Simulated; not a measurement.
Crystal: Ni3Pt.

```
CELL_PARAMETERS angstrom
-1.81487 1.81487 3.60339
1.81487 -1.81487 3.60339
1.81487 1.81487 -3.60339
ATOMIC_POSITIONS crystal
Pt 0.00000 0.00000 0.00000
Ni 0.50000 0.50000 0.00000
Ni 0.25000 0.75000 0.50000
Ni 0.75000 0.25000 0.50000
```

The cell comes from a database or a generator and needn't be the stable form of this composition.

Base run:

| Property | Result |
| --- | --- |
| Program | unnamed code |
| Functional | LDA |
| Potentials or basis | all-electron LAPW, scalar-relativistic |
| Cutoff | 286 eV |
| Density cutoff | 1145 eV |
| Basis error allowed | 0.002 eV/atom |
| k mesh | 10 × 10 × 10 |
| Occupations | fermi-dirac, width 0.05 eV |
| Spin | collinear spin, ferromagnetic start |
| Starting moments | [0.0, 1.0, 1.0, 1.0] μB |

Its results: pressure -11.3 GPa; net moment 2.26 μB per cell; site moments Pt +0.36; Ni +0.62, +0.67 μB.

**Question.** After a change of settings the same cell gave: pressure 0.2 GPa; net moment 2.84 μB per cell; site moments Pt +0.39; Ni +0.82, +0.89 μB. Which change was it?
A. functional from LDA to PBEsol
B. functional from LDA to r2SCAN
C. functional from LDA to PBEsol; basis error allowed from 0.002 eV/atom to 0.001 eV/atom

**Answer.** B.

Not every run made on this cell is shown here.

Wall times with 4 atoms in the input: LDA band structure, 72 s; PBEsol band structure, 76 s; r2SCAN band structure, 1.7 min; PBEsol single point, 1.8 min. They ran on 4 threads of Arm Neoverse V1 or Arm Neoverse V2. This isn't a like-for-like benchmark. The hosts were shared, and the program was a development build.
